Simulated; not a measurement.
## K2S: the effect of functional

K2S:

```
CELL_PARAMETERS angstrom
0.00000 3.73149 3.73149
3.73149 0.00000 3.73149
3.73149 3.73149 0.00000
ATOMIC_POSITIONS crystal
K 0.25000 0.25000 0.25000
K 0.75000 0.75000 0.75000
S 0.00000 0.00000 0.00000
```

The cell is a database's computed one.

The cell isn't the ideal one: volume scaled by 1.02.

Alike in all runs:

```yaml
Program: an electronic-structure code
Task: single point
Potentials_or_basis: built-in PAW
k_mesh: 6 × 6 × 6
Occupations: fermi-dirac, width 0.05 eV
Spin: no spin polarisation
```

Task: One run gave: gap on the mesh 2.23 eV; pressure -0.9 GPa. Which functional did it use?
A. r2SCAN
B. LDA
C. PBEsol

Result: C.

| functional | cutoff | gap on the mesh (eV) | pressure (GPa) |
| --- | --- | --- | --- |
| LDA | 420 eV (not typed: the program's choice for these potentials) | 2.05 | -2.0 |
| PBEsol | 420 eV (not typed: the program's choice for these potentials) | 2.23 | -0.9 |
| r2SCAN | 500 eV (not typed: the program's choice for these potentials) | 2.70 | -0.4 |

Caveats: the PAW data sets come from PBE, with cores solved anew for the run's functional, which leaves a small shift of forces and pressure.

A k mesh can miss the band edges.

Wall-clock times with 3 atoms in the input: LDA single point, 0.77 s; PBEsol single point, 0.77 s; r2SCAN single point, 2.2 s. They ran on 2 threads of Arm Neoverse V2. Each time covers all that its run computed. The hosts were shared, and the program was a development build.
